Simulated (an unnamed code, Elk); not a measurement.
# Density of states of CuCl

```cif
data_structure
_symmetry_space_group_name_H-M 'P 1'
_symmetry_Int_Tables_number 1
_cell_length_a 3.6146
_cell_length_b 3.6146
_cell_length_c 3.6146
_cell_angle_alpha 60.000
_cell_angle_beta 60.000
_cell_angle_gamma 60.000
_cell_volume 33.39
loop_
_atom_site_label
_atom_site_type_symbol
_atom_site_fract_x
_atom_site_fract_y
_atom_site_fract_z
_atom_site_occupancy
Cu1 Cu 0.00000 0.00000 0.00000 1
Cl1 Cl 0.50000 0.50000 0.50000 1
```

The runs use the primitive cell with vectors (0.000, 2.556, 2.556), (2.556, 0.000, 2.556), (2.556, 2.556, 0.000) Å, to which the k mesh refers.

Structure from Materials Project entry mp-571386 (possibly hypothetical), not relaxed further.

The calculation used DFT, PBE, all-electron APW+lo, Dirac cores, scalar-relativistic bands in Elk 11.2.3 with local patches.

Sampling and basis: a Γ-centred 8×8×8 k mesh, Fermi–Dirac smearing of 0.0136 eV, R·Kmax = 8 on the mean sphere radius, lmax = 10, no spin polarisation; Elk's stock basis has no local orbital for empty d or f shells, so empty levels can lie too high; the unnamed code's LAPW agrees with Elk's plain run of this crystal within 0.15 eV in the gap (where the two part, Elk's levels and gaps are left out).

States per eV and cell, averaged over 0.4 eV, from -5.9 to 3.9 eV, with energies (bin centres) from the valence-band top; empty bins are left out. The partial columns, the largest 4 alone, are parts inside the muffin-tin spheres by angular momentum, or the part between the spheres (interstitial), summed over atoms of an element.

```
E (eV)  total   Cu d  Cl p  interstitial  Cu s
  -5.8   0.79   0.04  0.42          0.26  0.03
  -5.5   1.57   0.10  0.87          0.50  0.03
  -5.1   3.19   0.33  1.84          0.89  0.03
  -4.7   3.72   0.48  2.19          0.94  0.01
  -4.3   1.37   0.17  0.84          0.33  0.00
  -3.9   0.40   0.03  0.26          0.09  0.00
  -3.5   0.04   0.00  0.03          0.01  0.00
  -2.0   0.55   0.47  0.01          0.06  0.00
  -1.6   5.11   4.65  0.06          0.34  0.01
  -1.2  10.95  10.10  0.20          0.52  0.05
  -0.8   5.67   5.00  0.28          0.26  0.05
  -0.4   2.75   2.23  0.32          0.13  0.02
  -0.1   0.91   0.72  0.14          0.04  0.00
   0.7   0.01   0.00  0.00          0.00  0.00
   1.1   0.08   0.00  0.01          0.03  0.03
   1.5   0.20   0.00  0.02          0.07  0.08
   1.9   0.30   0.01  0.03          0.11  0.11
   2.3   0.46   0.01  0.06          0.16  0.16
   2.6   0.74   0.03  0.11          0.25  0.25
   3.0   1.03   0.04  0.16          0.36  0.32
   3.4   1.26   0.04  0.18          0.49  0.32
   3.8   0.94   0.03  0.12          0.39  0.21
```

Task: Which of the resolved shells contributes most in the top eV of the valence band?

Result: Cu d, with 85 % of all states there; Cl p follows with 8 %.

Task: Where is the centre of the filled Cu d states between -15 eV and the top of the filled states?

Result: -1.33 eV from the valence-band top.

Wall times with 2 atoms in the input: unnamed code, 7.1 s, on one thread (processor not recorded). The unnamed code was a development build.
